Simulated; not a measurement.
MgAl2C2:

```
CELL_PARAMETERS angstrom
3.37700 0.00000 0.00000
-1.68850 2.92457 0.00000
0.00000 0.00000 5.81700
ATOMIC_POSITIONS crystal
Al 0.66667 0.33333 0.62270
Al 0.33333 0.66667 0.37730
Mg 0.00000 0.00000 0.00000
C 0.66667 0.33333 0.26540
C 0.33333 0.66667 0.73460
```

```yaml
Program: an electronic-structure code
Task: relaxation of cell and atoms
Functional: PBEsol
Potentials_or_basis: built-in PAW
Cutoff: "420 eV (not typed: the program's choice for these potentials)"
k_mesh: 7 × 7 × 4
Occupations: fermi-dirac, width 0.05 eV
Spin: no spin polarisation
```

At the start: volume 11.49 Å³/atom.

Question: How do energy, volume and symmetry change on relaxing?

Answer: It ends after 7 steps and the volume is 11.40 Å³/atom (-0.8 %); space group P-3m1 (No. 164, to 0.05 Å).

The path:
| step | energy change (eV) | largest force (eV/Å) | volume (Å³) |
| --- | --- | --- | --- |
| 1 | 0.0000 | 3.0438 | 57.45 |
| 2 | -0.3473 | 1.0912 | 56.33 |
| 3 | -0.4455 | 0.5556 | 56.69 |
| 4 | -0.4846 | 0.1469 | 56.93 |
| 5 | -0.4876 | 0.0277 | 56.97 |
| 6 | -0.4877 | 0.0011 | 56.98 |
| 7 | -0.4872 | 0.0011 | 56.98 |

Final structure:
```yaml
crystal:
  lattice:
    - [3.37559, 0.00000, 0.00000]
    - [-1.68780, 2.92335, 0.00000]
    - [0.00000, 0.00000, 5.77405]
  atoms:
    - { symbol: Al, position: [0.66667, 0.33333, 0.65002] }
    - { symbol: Al, position: [0.33333, 0.66667, 0.34998] }
    - { symbol: Mg, position: [0.00000, 0.00000, 0.00000] }
    - { symbol: C, position: [0.66667, 0.33333, 0.26936] }
    - { symbol: C, position: [0.33333, 0.66667, 0.73064] }
```

Caveat: the plane-wave basis is chosen anew once the cell has moved, so the energies of steps on either side of that aren't comparable; the PAW data sets come from PBE, with cores solved anew for the run's functional, which leaves a small shift of forces and pressure.

The PBEsol cell relaxation behind this (5 atoms in its input) needed 11 s of wall time on 2 threads of Arm Neoverse N1, with a peak memory of 0.33 GiB. Command: `dft run input.yaml --threads 2 --pin off --max-ram 5632MiB --backend cpu --events-out ev --progress --plain --runs-dir out`. The host was shared with other jobs. The program was a development build.
